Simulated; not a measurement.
Band structure of ZrIr

```
Zr Ir
1.0
     3.31800    0.00000    0.00000
     0.00000    3.31800    0.00000
     0.00000    0.00000    3.31800
Zr Ir
1 1
Cartesian
  1.6590 1.6590 1.6590
  0.0000 0.0000 0.0000
```

Atoms are numbered in the order listed.

The cell is COD entry 1523583, as deposited and not checked against the literature; nothing was relaxed.

Spin polarisation is left out, and whether a magnetic state lies lower isn't shown here.

No spin–orbit coupling, which matters for the heavy atoms here.

Level of theory: DFT, PBE, all-electron LAPW, scalar-relativistic.

Settings: a Γ-centred 10×10×10 k mesh, Fermi–Dirac smearing of 0.05 eV, basis error target 0.25 meV/atom, no spin polarisation.

Points in fractions of the reciprocal vectors of this cell: Γ (0, 0, 0), X (0, 0.5, 0), M (0.5, 0.5, 0), R (0.5, 0.5, 0.5). The path joins them by straight lines in the order Γ–X–M–Γ–R–X–R–M; legs that retrace an earlier one aren't tabulated. Energies are in eV from the Fermi level.

Question: List the levels at Γ between -5 and 5 eV.

Answer: -2.40 (×3), 1.27 (×2), 4.17 (×3).

Question: List the levels at R between -5 and 5 eV.

Answer: -3.56 (×3), -2.46 (×3), -0.65 (×2), 2.73, 4.46 (×2).

Question: List the levels at M between -5 and 5 eV.

Answer: -3.81 (×2), -0.72, -0.49, 0.60 (×2), 1.90, 4.31, 4.33 (×2).

Question: What is the band gap?

Answer: none: with an odd electron count and no spin polarisation the bands can't all be full, a metal in this set-up (spin order or a larger cell could open a gap).

The run behind this (2 atoms in its input) took 41 s on one thread (processor not recorded). The program was a development build.
